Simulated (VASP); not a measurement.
# ZrRu (Pm-3m) in VASP: notebook

The runs below take ZrRu through single point, with PBE.

Everything below comes from runs of VASP 6.6.1. Logs are shortened: lines on timing, memory, paths and dates and some standing lists are left out, and cuts for length are marked.

## Step 1: Starting point

The structure is cubic, space group Pm-3m (No. 221). The conventional cell has a = 3.253 Å, b = 3.253 Å, c = 3.253 Å, α = 90.00°, β = 90.00°, γ = 90.00°. Around Ru (site symmetry m-3m) lie 8 Zr at 2.82 Å. Zr (site symmetry m-3m) has 8 Ru at 2.82 Å as nearest neighbours.

## Step 2: Single point, PBE (volume scaled by 1.02)

File INCAR:

```
SYSTEM = ZrRu
  PREC = Accurate
  ENCUT = 520
  EDIFF = 1E-6
  ISMEAR = -1
  SIGMA = 0.05
  LREAL = .FALSE.
  LASPH = .TRUE.
  NELM = 100
  ALGO = Normal
  ISIF = 2
  LWAVE = .FALSE.
  LCHARG = .FALSE.
  GGA = PE
  NBANDS = 20
```

File KPOINTS:

```
regular mesh
0
G
  8 8 8
  0 0 0
```

File POSCAR:

```
ZrRu
1.0
    3.2745436742      0.0000000000      0.0000000000
    0.0000000000      3.2745436742      0.0000000000
    0.0000000000      0.0000000000      3.2745436742
Ru Zr
1 1
Direct
    0.0000000000      0.0000000000      0.0000000000
    0.5000000000      0.5000000000      0.5000000000
```

Potentials or basis: VASP PAW PBE potentials, release 64 (Ru_pv, Zr_sv).

The run is started by

```
cat potpaw_PBE.64/Ru_pv/POTCAR potpaw_PBE.64/Zr_sv/POTCAR > POTCAR
mpirun -np 1 vasp_std > vasp.out
```

OUTCAR:

```text
SYSTEM = ZrRu
   PREC = Accurate
   ENCUT = 520
   EDIFF = 1E-6
   ISMEAR = -1
   LREAL = .FALSE.
   LASPH = .TRUE.
   NELM = 100
   ISIF = 2
   GGA = PE

 ion  position               nearest neighbor table
   1  0.000  0.000  0.000-   2 2.84   2 2.84   2 2.84   2 2.84   2 2.84   2 2.84   2 2.84   2 2.84

   2  0.500  0.500  0.500-   1 2.84   1 2.84   1 2.84   1 2.84   1 2.84   1 2.84   1 2.84   1 2.84

  LATTYP: Found a simple cubic cell.
 ALAT       =     3.2745436742

  Lattice vectors:

 A1 = (   3.2745436742,   0.0000000000,   0.0000000000)
 A2 = (   0.0000000000,   3.2745436742,   0.0000000000)
 A3 = (   0.0000000000,   0.0000000000,   3.2745436742)

Analysis of symmetry for initial positions (statically):
=====================================================================
 Subroutine PRICEL returns:
 Original cell was already a primitive cell.

 Routine SETGRP: Setting up the symmetry group for a
 simple cubic supercell.

 Subroutine GETGRP returns: Found 48 space group operations
 (whereof 48 operations were pure point group operations)
 out of a pool of 48 trial point group operations.

The static configuration has the point symmetry O_h .

Analysis of symmetry for dynamics (positions and initial velocities):
=====================================================================
 Subroutine PRICEL returns:
 Original cell was already a primitive cell.

 Routine SETGRP: Setting up the symmetry group for a
 simple cubic supercell.

 Subroutine GETGRP returns: Found 48 space group operations
 (whereof 48 operations were pure point group operations)
 out of a pool of 48 trial point group operations.

The dynamic configuration has the point symmetry O_h .

 Subroutine INISYM returns: Found 48 space group operations
 (whereof 48 operations are pure point group operations),
 and found     1 'primitive' translations

----------------------------------------------------------------------------------------

                                     Primitive cell

  volume of cell :      35.1117

  direct lattice vectors                    reciprocal lattice vectors
     3.274543674  0.000000000  0.000000000     0.305386063  0.000000000  0.000000000
     0.000000000  3.274543674  0.000000000     0.000000000  0.305386063  0.000000000
     0.000000000  0.000000000  3.274543674     0.000000000  0.000000000  0.305386063

  length of vectors
     3.274543674  3.274543674  3.274543674     0.305386063  0.305386063  0.305386063

  position of ions in fractional coordinates (direct lattice)
     0.000000000  0.000000000  0.000000000
     0.500000000  0.500000000  0.500000000

  ion indices of the primitive-cell ions
   primitive index   ion index
                 1           1
                 2           2

----------------------------------------------------------------------------------------

 KPOINTS: regular mesh

Automatic generation of k-mesh.
 Grid dimensions read from file:
 generate k-points for:    8    8    8

 Generating k-lattice:

  Cartesian coordinates                     Fractional coordinates (reciprocal lattice)
     0.038173258  0.000000000  0.000000000     0.125000000  0.000000000  0.000000000
     0.000000000  0.038173258  0.000000000     0.000000000  0.125000000  0.000000000
     0.000000000  0.000000000  0.038173258     0.000000000  0.000000000  0.125000000

  Length of vectors
     0.038173258  0.038173258  0.038173258

  Shift w.r.t. Gamma in fractional coordinates (k-lattice)
     0.000000000  0.000000000  0.000000000

 Subroutine IBZKPT returns following result:
 ===========================================

 Found     35 irreducible k-points:

 Following reciprocal coordinates:
            Coordinates               Weight
  0.000000  0.000000  0.000000      1.000000
  0.125000  0.000000  0.000000      6.000000
  0.250000  0.000000  0.000000      6.000000
  0.375000  0.000000  0.000000      6.000000
  0.500000  0.000000  0.000000      3.000000
  0.125000  0.125000  0.000000     12.000000
[... 16 lines left out ...]
  0.375000  0.375000  0.125000     24.000000
  0.500000  0.375000  0.125000     24.000000
 [... further k-points ...]
   k-points           NKPTS =     35   k-points in BZ     NKDIM =     35   number of bands    NBANDS=     20
   number of dos      NEDOS =    301   number of ions     NIONS =      2
   total plane-waves  NPLWV =  13824
   dimension x,y,z NGX =    24 NGY =   24 NGZ =   24
   dimension x,y,z NGXF=    48 NGYF=   48 NGZF=   48
   ions per type =               1   1
   NGX,Y,Z   is equivalent  to a cutoff of  12.18, 12.18, 12.18 a.u.
   NGXF,Y,Z  is equivalent  to a cutoff of  24.37, 24.37, 24.37 a.u.
 SYSTEM =  ZrRu
   PREC   = accura    normal or accurate (medium, high low for compatibility)
   ISTART =      0    job   : 0-new  1-cont  2-samecut
   ICHARG =      2    charge: 1-file 2-atom 10-const
   ISPIN  =      1    spin polarized calculation?
   LNONCOLLINEAR =      F non collinear calculations
   LSORBIT =      F    spin-orbit coupling
   LASPH  =      T    aspherical Exc in radial PAW
   ENCUT  =  520.0 eV  38.22 Ry    6.18 a.u.   6.09  6.09  6.09*2*pi/ulx,y,z
   NELM   =    100;   NELMIN=  2; NELMDL= -5     # of ELM steps
   EDIFF  = 0.1E-05   stopping-criterion for ELM
   LREAL  =      F    real-space projection
   EDIFFG = 0.1E-04   stopping-criterion for IOM
   NSW    =      0    number of steps for IOM
   IBRION =     -1    ionic relax: 0-MD 1-quasi-New 2-CG
   NFREE  =      0    steps in history (QN), initial steepest desc. (CG)
   ISIF   =      2    stress and relaxation
   ISYM   =      2    0-nonsym 1-usesym 2-fastsym
   POTIM  = 0.5000    time-step for ionic-motion
   TEBEG  =    0.0;   TEEND  =   0.0 temperature during run
   PSTRESS=    0.0 pullay stress
   NELECT =      26.0000    total number of electrons
   NUPDOWN=      -1.0000    fix difference up-down
   EMIN   =  10.00;   EMAX   =-10.00  energy-range for DOS
   EFERMI =   0.00;   METHOD = LEGACY
   ISMEAR =    -1;   SIGMA  =   0.05  broadening in eV -4-tet -1-fermi 0-gaus
   EFERMI_NEDOS =   21; number of points for ismear=-14 and -15
   IALGO  =     38    algorithm
   IMIX   =      4    mixing-type and parameters
     AMIX     =   0.40;   BMIX     =  1.00
     AMIX_MAG =   1.60;   BMIX_MAG =  1.00
  volume/ion in A,a.u.               =      17.56       118.47
  Fermi-wavevector in a.u.,A,eV,Ry     =   1.481091  2.798857 29.846167  2.193631
  Thomas-Fermi vector in A             =   2.595044
   LORBIT       =      0    0 simple, 1 ext, 2 COOP (PROOUT), +10 PAW based schemes
   GGA     = PE    functional components
   LHFCALC =     F    Hartree Fock is set to
   AEXX    =    0.0000 exact exchange contribution
   IVDW    =     0    specifies the selected vdW correction
   LEPSILON=     F    determine dielectric tensor
   LRPA    =     F    only Hartree local field effects (RPA)
 non-spin polarized calculation
  energy-cutoff  :      520.00
  volume of cell :       35.11
 maximum number of plane-waves:       968
   NGX = 13   NGY = 13   NGZ = 13

 number of electron      26.0000002 magnetization

 Free energy of the ion-electron system (eV)
  ---------------------------------------------------
  ext. energy  EPLUGINS =         0.00000000
  ---------------------------------------------------
  free energy    TOTEN  =       -19.05528233 eV

  energy without entropy =      -19.04700871  energy(sigma->0) =      -19.05114552

 E-fermi :  11.1131     XC(G=0): -12.5057

 val. band max:       11.1118226037   @ k =   0.5000   0.5000   0.3750
 cond. band min:      11.1218262310   @ k =   0.5000   0.5000   0.5000
 fundamental gap:      0.0100036273
 Fermi energy:        11.1130609301

 k-point     1 :       0.0000    0.0000    0.0000
  band No.  band energies     occupation
      1     -37.8918      2.00000
      2     -31.5132      2.00000
      3     -31.5132      2.00000
      4     -31.5132      2.00000
      5     -15.7252      2.00000
      6     -15.7252      2.00000
[... 12 lines left out ...]
     19      19.3738      0.00000
     20      19.3738      0.00000

 k-point     2 :       0.1250    0.0000    0.0000
  band No.  band energies     occupation
      1     -37.8876      2.00000
      2     -31.5214      2.00000
      3     -31.5119      2.00000
      4     -31.5119      2.00000
      5     -15.7976      2.00000
      6     -15.7228      2.00000
[... 12 lines left out ...]
     19      18.5288      0.00000
     20      20.6033      0.00000

 k-point     3 :       0.2500    0.0000    0.0000
  band No.  band energies     occupation
      1     -37.8776      2.00000
      2     -31.5410      2.00000
      3     -31.5088      2.00000
      4     -31.5088      2.00000
      5     -15.9685      2.00000
      6     -15.7171      2.00000
[... 12 lines left out ...]
     19      17.0498      0.00000
     20      22.1870      0.00000

 k-point     4 :       0.3750    0.0000    0.0000
  band No.  band energies     occupation
      1     -37.8676      2.00000
      2     -31.5604      2.00000
      3     -31.5056      2.00000
      4     -31.5056      2.00000
      5     -16.1345      2.00000
      6     -15.7113      2.00000
[... 12 lines left out ...]
     19      16.4802      0.00000
     20      22.1870      0.00000

 k-point     5 :       0.5000    0.0000    0.0000
  band No.  band energies     occupation
      1     -37.8635      2.00000
      2     -31.5684      2.00000
      3     -31.5043      2.00000
      4     -31.5043      2.00000
      5     -16.2018      2.00000
      6     -15.7089      2.00000
[... 12 lines left out ...]
     19      16.6327      0.00000
     20      22.1869      0.00000
[... 353 lines left out ...]
      6     -15.9114      2.00000
[... 12 lines left out ...]
     19      17.9851      0.00000
     20      21.7588      0.00000

 k-point    22 :       0.5000    0.2500    0.1250
  band No.  band energies     occupation
      1     -37.8348      2.00000
      2     -31.5761      2.00000
      3     -31.5427      2.00000
      4     -31.5121      2.00000
      5     -16.1429      2.00000
      6     -15.9043      2.00000
[... 12 lines left out ...]
     19      16.9789      0.00000
     20      22.7689      0.00000

 k-point    23 :       0.3750    0.3750    0.1250
  band No.  band energies     occupation
      1     -37.8253      2.00000
      2     -31.5716      2.00000
      3     -31.5667      2.00000
      4     -31.5105      2.00000
      5     -16.0620      2.00000
      6     -16.0462      2.00000
[... 12 lines left out ...]
     19      17.8106      0.00000
     20      21.3372      0.00000

 k-point    24 :       0.5000    0.3750    0.1250
  band No.  band energies     occupation
      1     -37.8191      2.00000
      2     -31.5802      2.00000
      3     -31.5704      2.00000
      4     -31.5094      2.00000
      5     -16.1118      2.00000
      6     -16.0426      2.00000
[... 12 lines left out ...]
     19      17.0092      0.00000
     20      21.8438      0.00000

 [... further k-points ...]

------------------------ aborting loop because EDIFF is reached ----------------------------------------

  FORCE on cell =-STRESS in cart. coord.  units (eV):
  Direction    XX          YY          ZZ          XY          YZ          ZX
  --------------------------------------------------------------------------------------
  -------------------------------------------------------------------------------------
  Total       -0.2482974     -0.2482974     -0.2482974      0.0000000      0.0000000      0.0000000
  in kB      -11.3300145    -11.3300145    -11.3300145      0.0000000      0.0000000      0.0000000
  external PRESSURE =     -11.3300145 kB  Pullay stress =       0.0000000 kB

 VOLUME and BASIS-vectors are now :
 -----------------------------------------------------------------------------
  energy-cutoff  :      520.00
  volume of cell :       35.11
      direct lattice vectors                 reciprocal lattice vectors
     3.274543674  0.000000000  0.000000000     0.305386063  0.000000000  0.000000000
     0.000000000  3.274543674  0.000000000     0.000000000  0.305386063  0.000000000
     0.000000000  0.000000000  3.274543674     0.000000000  0.000000000  0.305386063

 POSITION                                       TOTAL-FORCE (eV/Angst)
 -----------------------------------------------------------------------------------
      0.00000      0.00000      0.00000         0.000000      0.000000      0.000000
      1.63727      1.63727      1.63727         0.000000      0.000000      0.000000
 -----------------------------------------------------------------------------------
    total drift:                                0.000000      0.000000     -0.000000

  FREE ENERGIE OF THE ION-ELECTRON SYSTEM (eV)
  ---------------------------------------------------
  free  energy   TOTEN  =       -19.0552823320 eV

  energy  without entropy=      -19.0470087098  energy(sigma->0) =      -19.05114552
```

It took 10 s on 1 thread of Intel Xeon Platinum 8488C (Sapphire Rapids), shared host; peak memory 0.15 GiB.

Results:

* Free energy: -19.0553 eV
* Pressure: -1.1 GPa
* Band gap on the k mesh: none (metal or under the smearing width)

Levels at points of the mesh, in eV from the Fermi level:
```tsv
k point	band 10	band 11	band 12	band 13	band 14	band 15	band 16	band 17
(0.00, 0.00, 0.00)	-4.76	-1.67	-1.67	-1.67	1.67	1.67	4.64	4.64
(0.50, 0.00, 0.00)	-3.16	-1.74	-1.74	-1.11	-0.98	1.01	1.01	1.08
(0.50, 0.50, 0.00)	-3.11	-3.11	-0.06	0.52	1.45	1.45	2.30	4.73
(0.50, 0.50, 0.50)	-2.74	-1.95	-1.95	-1.95	0.01	0.01	5.03	5.03
```

## Step 3: Single point, PBE

File INCAR:

```
SYSTEM = ZrRu
PREC = Accurate
ENCUT = 520
EDIFF = 1E-6
ISMEAR = -1
SIGMA = 0.05
LREAL = .FALSE.
LASPH = .TRUE.
NELM = 100
ALGO = Normal
ISIF = 2
LWAVE = .FALSE.
LCHARG = .TRUE.
GGA = PE
LELF = .TRUE.
LVHAR = .TRUE.
NBANDS = 20
```

File KPOINTS:

```
Automatic mesh
0
G
  8 8 8
  0 0 0
```

File POSCAR:

```
ZrRu
1.0
    3.2530000000      0.0000000000      0.0000000000
    0.0000000000      3.2530000000      0.0000000000
    0.0000000000      0.0000000000      3.2530000000
Ru Zr
1 1
Direct
    0.0000000000      0.0000000000      0.0000000000
    0.5000000000      0.5000000000      0.5000000000
```

Potentials or basis: VASP PAW PBE potentials, release 64 (Ru_pv, Zr_sv).

The run is started by

```
cat potpaw_PBE.64/Ru_pv/POTCAR potpaw_PBE.64/Zr_sv/POTCAR > POTCAR
mpirun -np 1 vasp_std > vasp.out
```

It took 12 s on 1 thread of Intel Xeon Platinum 8488C (Sapphire Rapids), shared host; peak memory 0.15 GiB.

Results (log left out):

```
Free energy            : -19.0518 eV
Pressure               : 2.5 GPa
Band gap on the k mesh : none (metal or under the smearing width)
```

Levels at points of the mesh, in eV from the Fermi level:
| k point | band 10 | band 11 | band 12 | band 13 | band 14 | band 15 | band 16 | band 17 |
| --- | --- | --- | --- | --- | --- | --- | --- | --- |
| (0.00, 0.00, 0.00) | -4.89 | -1.70 | -1.70 | -1.70 | 1.71 | 1.71 | 4.77 | 4.77 |
| (0.50, 0.00, 0.00) | -3.26 | -1.77 | -1.77 | -1.16 | -1.00 | 1.02 | 1.02 | 1.14 |
| (0.50, 0.50, 0.00) | -3.19 | -3.19 | -0.05 | 0.55 | 1.53 | 1.53 | 2.36 | 4.86 |
| (0.50, 0.50, 0.50) | -2.77 | -1.99 | -1.99 | -1.99 | 0.02 | 0.02 | 5.16 | 5.16 |
